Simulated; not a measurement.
**Sc$_{2}$CCl$_{2}$: energy along a strain**

Sc$_{2}$CCl$_{2}$, P-3m1, a = 3.444 Å, c = 10.071 Å (as given, not relaxed at this level: -1.8 GPa, forces to 0.09 eV/Å). The structure is a Materials Project entry; whether it is the stable form wasn't checked. The program: PBE+D3(BJ), PAW, 420 eV, Γ-centred 9×9×4 mesh on 5 atoms, Gaussian smearing 0.05 eV; no spin polarisation. Cell vectors (Å): 3.444 0.000 0.000; -1.722 2.983 0.000; 0.000 0.000 10.071. The cell is strained by x per cent times the pattern (1 1 0 0 0 0) in the order xx yy zz yz xz xy (engineering shears), with fractional coordinates held. y is the free energy over the start, V0 = 20.690 Å³/atom.

```tsv
x (%)	y (meV/atom)
-2.00	?
-1.50	-1.66
-1.00	-2.46
-0.50	-1.89
0.00	0.00
0.50	3.17
1.00	7.55
1.50	13.13
1.75	16.34
2.00	19.84
```

Question: Fit y = c1 x + c2 x² + c3 x³ to the other rows, get the stiffness along the pattern, and predict the missing energy.

Answer: Least squares on the rows shown. y = 5.0680 x + 2.5482 x² − 0.061438 x³. The clamped-ion stiffness p·C·p = 2 × 25.48 eV × 160.2 / 20.690 Å³ = 395 GPa (second derivative at the start, which stands under stress). At x = -2.00 the fit asked for gives 0.55 meV/atom. The run gave 0.55 meV/atom, the same to the digits shown.

Run times: 10 of the runs behind this (PBE+D3(BJ) single point; inputs of 5 atoms) needed 4.4 to 5.4 s of wall time each (median 5 s), on one thread (processor not recorded). Launch command: `dft run input.yaml --threads 1 --pin off --max-ram 1228MiB --backend cpu --events-out ev --progress --plain --runs-dir out`. The program was a development build.
